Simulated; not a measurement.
Computed properties of ThGa$_{2}$

```
Th Ga
1.0
    -2.11850    2.11850    7.33500
     2.11850   -2.11850    7.33500
     2.11850    2.11850   -7.33500
Th Ga
2 4
Direct
  0.00000 0.00000 0.00000
  0.75000 0.25000 0.50000
  0.41300 0.41300 0.00000
  0.16300 0.66300 0.50000
  0.33700 0.83700 0.50000
  0.58700 0.58700 0.00000
```

Atoms are numbered in the order listed.

The cell is COD entry 1523840, as deposited and not checked against the literature; nothing was relaxed.

No spin–orbit coupling, which matters for the heavy atoms here.

Methods: DFT, PBE, all-electron LAPW, scalar-relativistic; DFT, PBE, PAW with the program's default frozen-core files, scalar-relativistic.

For LAPW: a Γ-centred 7×7×9 k mesh, Fermi–Dirac smearing of 0.03 eV, basis error target 1 meV/atom, no spin polarisation; this mesh doesn't keep the crystal's whole symmetry, which leaves small spurious terms. PAW takes a cutoff of 420 eV at this cell. The runs share mesh, smearing and spin set-up. Values come from LAPW unless marked.

```json
{"Pressure at this cell": "2.45 GPa", "Band gap": "none at this level of theory (metallic, semimetallic, or a small gap that the functional closes)", "Stress xx, yy, zz (compression positive)": "3.06, 3.06, 1.25 GPa", "Largest force": "0.893 eV/Å on Ga3", "Density of states at the Fermi level (0.2 eV bin)": "0.10 states/eV per cell", "Löwdin charges (with 0.07 e of the cell spilling out of the atomic basis, so their sizes and signs hang on that basis)": "Th1 0.49, Ga3 -0.23 e", "Bader charges (from the PAW run)": "Th1 +1.41, Ga3 -0.71 e", "Volume per atom": "148.1 bohr³"}
```

Time and hardware: of two timed runs behind this (inputs of 6 atoms), the shorter took 60 s of wall time and the longer 4.2 min, on 2 threads (processor not recorded). The program was a development build.
